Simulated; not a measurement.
B₆O, a database entry at a rescaled volume

```xyz
14
Lattice="2.6912 1.5538 4.1035 -2.6912 1.5538 4.1035 0.0000 -3.1075 4.1035" Properties=species:S:1:pos:R:3 pbc="T T T"
B     1.2837   -0.7412    7.8959
B     0.0000    1.4823    7.8959
B    -1.2837   -0.7412    7.8959
B    -1.2837    0.7412    4.4145
B     1.2837    0.7412    4.4145
B     0.0000   -1.4823    4.4145
B     0.9277   -0.5356   10.8701
B     0.0000    1.0712   10.8701
B    -0.9277   -0.5356   10.8701
B    -0.9277    0.5356    1.4403
B     0.9277    0.5356    1.4403
B     0.0000   -1.0712    1.4403
O     0.0000    0.0000    4.6250
O     0.0000    0.0000    7.6854
```

Level: r2SCAN, no spin polarisation; 500 eV; 6×6×6 Γ-centred mesh; methfessel-paxton occupations (width 0.1329 eV); the program, fixed geometry.

- Band edges: Within 0.7 eV of the edges, the states project mainly on B p (80 %) and O p (17 %) below the gap and on B p (48 %), B s (27 %) and O s (18 %) above it.
- Forces: The largest is on B8 (and as large on other atoms): 4.21 eV/Å, components (0.00, -2.91, 3.04). It makes 175° with the line to a nearest neighbour, B12 at 1.56 Å, pointing away from it.
- Formation energy: -0.69 eV an atom against the elements' usual phases (free molecules for gases, crystals otherwise, with no correction for O₂ or N₂), so it is bound against them; other compounds may still compete. Relaxing would lower it.
- Charges: Bader charges in e: B +0.14 to +0.41, O -1.65. In the mean B gives up most and O takes most.
- Stress: The pressure is -0.3 GPa (compression positive), so with the atoms held at these fractions the cell is close to zero pressure; the forces are large, so a full relaxation may end otherwise. The principal stresses -1.1, -1.1, 1.3 GPa differ, so its shape would change too.
- Electronic structure: The gap is 1.91 eV, direct at the points sampled.

Origin: a database entry at a rescaled volume. Caveats: forces this large suggest misplaced atoms in the database entry; atoms or cell far from equilibrium.

Time and hardware: the run behind this (14 atoms in its input) took 9.3 min of wall time on one thread (processor not recorded). The program was a development build.
